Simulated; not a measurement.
Space group Pm-3m (No. 221). a = 3.922 Å, b = 3.922 Å, c = 3.922 Å, α = 90.00°, β = 90.00°, γ = 90.00°
```json
{"atom": "Nb", "site": "1a", "symmetry": "m-3m", "x": "0.0000", "y": "0.0000", "z": "0.0000"}
{"atom": "Ir", "site": "3c", "symmetry": "4/mm.m", "x": "0.0000", "y": "0.5000", "z": "0.5000"}
```

Equation of state of this NbIr3 structure (not necessarily the ground state), with shape and atoms relaxed at each volume where symmetry leaves them free. It has no gap at any of these volumes. These are results of DFT PBE, scalar-relativistic, plane waves, PAW, not measurements.

Cutoff 420 eV; k points 12×12×12 on the computed 4-atom cell (Γ-centred); Gaussian smearing, width 0.10 eV; no spin polarisation.

```
V (Å³/atom) E − E(largest V) (meV/atom) P (GPa)
     13.268                       148.15    54.39
     13.720                        19.81    37.06
     14.173                       -63.62    22.49
     14.625                      -109.30    10.25
     15.077                      -123.24    -0.05
     15.530                      -110.52    -8.69
     15.982                       -75.41   -15.94
     16.585                         0.00   -23.79
```

Q: Fit a third-order Birch–Murnaghan equation to E(V).

A: V0 = 15.07 Å³/atom, B0 = 314 GPa, B0' = 4.8.

Spin-orbit coupling is left out, which matters for the bands of heavy elements.

Wall times with 4 atoms in the input, where recorded: PBE single point (7 runs), 14 to 21 s each; PBE cell relaxation, 1.8 min. They ran on one thread of Intel Xeon at 2.5 GHz (Skylake/Cascade Lake). Each time covers all that its run computed. The hosts were shared, so the times are rough. The program was a development build.
